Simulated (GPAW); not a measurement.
The system is IrRh3.

```
Ir Rh
1.0
     3.81706    0.00000    0.00000
     0.00000    3.81706    0.00000
     0.00000    0.00000    3.81706
Ir Rh
1 3
Direct
  0.00000 0.00000 0.00000
  0.50000 0.50000 0.00000
  0.50000 0.00000 0.50000
  0.00000 0.50000 0.50000
```

The cell comes from a database or a generator and needn't be the stable form of this composition.

Base run:

| Quantity | Value |
| --- | --- |
| Program | GPAW 26.7.0 |
| Functional | LDA |
| Potentials or basis | the program's PAW data sets (release 1.2.1) made for this functional |
| Cutoff | 600 eV |
| Basis | pw |
| k mesh | 7 × 7 × 7 |
| Occupations | fermi-dirac, width 0.05 eV |
| Spin | no spin polarisation |

Its results: pressure -11.2 GPa.

Question: The run is repeated on the same cell with these changes: functional from LDA to PBEsol; potentials or basis from the program's PAW data sets (release 1.2.1) made for this functional to PAW data sets generated in the run's folder for this functional. What comes out?

Answer: Pressure -4.4 GPa.

Wall time of the runs with 4 atoms in the input: LDA band structure, 2.4 min; PBEsol band structure, 2.5 min. They ran on one thread of Arm Neoverse V1. Each time covers all that its run computed. The hosts were shared with other jobs, which can slow a run.
